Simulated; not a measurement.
## TiAu: computed properties

All numbers below come from DFT PBEsol, scalar-relativistic, plane waves, PAW.

Settings: cutoff 420 eV, Γ-centred mesh 14×14×14 on the computed 2-atom cell, Gaussian smearing of 0.10 eV; no spin polarisation.

The structure is relaxed at this level of theory with its symmetry kept. Whether it is the stable form of this composition wasn't checked.

```
CELL_PARAMETERS angstrom
3.21784 0.00000 0.00000
0.00000 3.21784 0.00000
0.00000 0.00000 3.21784
ATOMIC_POSITIONS crystal
Ti 0.50000 0.50000 0.50000
Au 0.00000 0.00000 0.00000
```

Formation energy from the elements' standard states (uncorrected)?

-0.339 eV/atom.

Density of states at the Fermi level?

3.96 states/eV per cell.

Löwdin character within 0.5 eV of the Fermi level?

Ti 3d 82 %, Au 5d 7 %, unprojected 8 %.

Bulk modulus?

160 GPa.

Its pressure derivative?

4.7.

Bader charges (e)?

Ti (1 in the cell) 1.36, Au (1 in the cell) -1.36.

Spin-orbit coupling is left out, which matters for the bands of heavy elements. Spin polarisation was left out, and a magnetic state may lie lower.

Run times: 8 of the runs behind this took 0.79 to 21 s of wall time each (median 3.9 s), on 1 to 4 threads of Arm Neoverse V1 or Arm Neoverse V2 (where recorded). Some hosts were shared, so the times are rough. The program was a development build.
